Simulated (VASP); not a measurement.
Crystal: ScS.

```
Sc S
1.0
     0.00000    2.58300    2.58300
     2.58300    0.00000    2.58300
     2.58300    2.58300    0.00000
Sc S
1 1
Direct
  0.50000 0.50000 0.50000
  0.00000 0.00000 0.00000
```

Program: VASP 6.6.1. Alike in all runs: level PBE; no spin polarisation; cell as given; k mesh 9 × 9 × 9. Hardware: 1 thread of Intel(R) Xeon(R) 6975P-C (Granite Rapids), with other jobs on the host.

Task: Order these runs on this cell by their wall time, lowest first.
A. task band structure; potentials or basis VASP PAW PBE potentials, release 54 (Sc_sv, S); cutoff (eV) 500; smearing fermi-dirac 0.05 eV; further INCAR settings ALGO = Fast; EDIFF = 1e-07; NBANDS = 16
B. task band structure; potentials or basis VASP PAW PBE potentials, release 64 (Sc_sv, S_h); cutoff (eV) 900; smearing fermi-dirac 0.05 eV; further INCAR settings ALGO = Fast; EDIFF = 1e-06
C. task single point; potentials or basis VASP PAW PBE potentials, release 64 (Sc_sv, S); cutoff (eV) 520; smearing gaussian 0.029 eV; further INCAR settings ALGO = Normal; EDIFF = 1e-06

Result: C (7.6 s), A (31 s), B (120 s).
